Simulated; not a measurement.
## Strain response of NaBi

Theory: DFT PBEsol, scalar-relativistic, plane waves, PAW. Run with 420 eV cutoff, 12×12×10 k-mesh, Gaussian smearing of 0.10 eV, no spin polarisation.

Starting point, cell and atoms relaxed:

```yaml
crystal:
  lattice:
    - [3.36426, 0.00000, 0.00000]
    - [0.00000, 3.36426, 0.00000]
    - [0.00000, 0.00000, 4.89666]
  atoms:
    - { symbol: Na, position: [0.50000, 0.50000, 0.50000] }
    - { symbol: Bi, position: [0.00000, 0.00000, 0.00000] }
```

Deformation: all cell vectors scaled alike, the atoms relaxed, all within the symmetry that the strain leaves. Energies are extrapolated to zero smearing.

Spin–orbit coupling is left out, which can shift energies with elements as heavy as these.

```
strain (%)  ΔE (meV/atom) a (Å) b (Å) c (Å)
      -4.5           62.2  3.213  3.213  4.676
      -3.0           26.2  3.263  3.263  4.750
      -1.5            6.3  3.314  3.314  4.823
      +0.0            0.0  3.364  3.364  4.897
      +1.5            5.4  3.415  3.415  4.970
      +3.0           20.7  3.465  3.465  5.044
      +4.5           44.4  3.516  3.516  5.117
```

Problem. What stiffness (1/V) d²E/dε² at zero strain does a cubic fit over all points give?

Solution. A cubic fit gives (1/V) d²E/dε² = 305 GPa at zero strain (nine times the bulk modulus at fixed shape).

Cost: 7 of the runs behind this (PBEsol single point; inputs of 2 atoms) took 4.5 to 8.4 s of wall time each (median 6.4 s), on one thread (processor not recorded). The program was a development build.
